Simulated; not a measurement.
Convergence of Zn$_{3}$Cu with the plane-wave cutoff

These are results of an electronic-structure code, DFT PBE, scalar-relativistic, plane waves, PAW, not measurements.

```
Zn Cu
1.0
     1.54661   -2.16981    0.01799
     1.49883    2.13640   -0.00658
     0.03215   -0.04843    8.44061
Zn Cu
3 1
Cartesian
  1.6382 0.0971 6.3949
  0.1568 -0.0081 4.3355
  1.7049 -0.1491 2.0149
  -0.0148 -0.0665 0.0187
```

* Γ-centred k-mesh: 12×12×4
* occupation rule: Gaussian smearing, 0.1 eV
* spin treatment: unpolarised
* valence charge of the PAW sets: Zn 12, Cu 19

The atoms are held and the plane-wave cutoff is swept. Energies are extrapolated to zero smearing and count from the reference run, 420 eV. The cell was strained and its atoms displaced at random, so that forces don't vanish. Pressure is positive in compression and holds a correction for the finite cutoff (Pulay stress).

Q: Tried: 200, 250, 300, 350, 420 eV. From which plane-wave cutoff on does the energy per atom stay within 100, 10 and 1 meV of the reference?

A: 350 for 100 meV, 350 for 10 meV, none but the reference for 1 meV. The reference itself isn't shown to be converged. At 350 eV, where the energy is within 10 meV, force components already agree to within 0.009 eV/Å, where the largest force is 0.707 eV/Å.

| cutoff (eV) | ΔE (meV/atom) | P (GPa) | largest change of a force component (eV/Å) | plane waves at Γ |
| --- | --- | --- | --- | --- |
| 200 | 8801 | 4.08 | 0.239 | 343 |
| 250 | 1484 | 3.69 | 0.167 | 503 |
| 300 | 157 | 3.61 | 0.051 | 665 |
| 350 | 9.13 | 2.05 | 0.009 | 809 |
| 420 | 0.00 | 1.96 | 0.000 | 1091 |

1 further run of this set didn't finish or converge.

Time and hardware: 5 timed runs behind this (PBE single point; inputs of 4 atoms) took 18 to 50 s of wall time each (median 30 s), on 2 threads (processor not recorded). The program was a development build.
